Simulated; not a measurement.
Strain response of HfOs

These are results of DFT PBE, scalar-relativistic, plane waves, PAW, not measurements. Run with 420 eV cutoff, 14×14×14 k-mesh, Gaussian smearing of 0.10 eV, no spin polarisation.

Reference structure (relaxed):

```
Hf Os
1.0
     3.26064    0.00000    0.00000
     0.00000    3.26064    0.00000
     0.00000    0.00000    3.26064
Hf Os
1 1
Direct
  0.00000 0.00000 0.00000
  0.50000 0.50000 0.50000
```

Deformation: biaxial strain in the a-b plane, with the length and tilt of c and the atoms relaxed, all within the symmetry that the strain leaves. Energies are extrapolated to zero smearing.

Spin–orbit coupling is left out, which can shift energies with elements as heavy as these.

```tsv
strain (%)	ΔE (meV/atom)	a (Å)	b (Å)	c (Å)
-4.5	104.3	3.114	3.114	3.393
-3.0	46.9	3.163	3.163	3.330
-1.5	11.5	3.212	3.212	3.292
+0.0	0.0	3.261	3.261	3.261
+1.5	11.0	3.310	3.310	3.232
+3.0	42.9	3.358	3.358	3.207
+4.5	93.7	3.407	3.407	3.182
```

Task: What stiffness (1/V) d²E/dε² at zero strain does a cubic fit over all points give?

Result: A cubic fit gives (1/V) d²E/dε² = 902 GPa at zero strain (twice the biaxial modulus).

Task: How does the free axis c answer a small strain?

Result: Between the innermost points its strain is -0.62 times the applied one.

Wall times with 2 atoms in the input, where recorded: PBE single point, 5.6 s; PBE cell relaxation (6 runs), 67 to 81 s each. They ran on one thread (processor not recorded). The times give a sense of scale, and aren't a controlled comparison. The program was a development build.
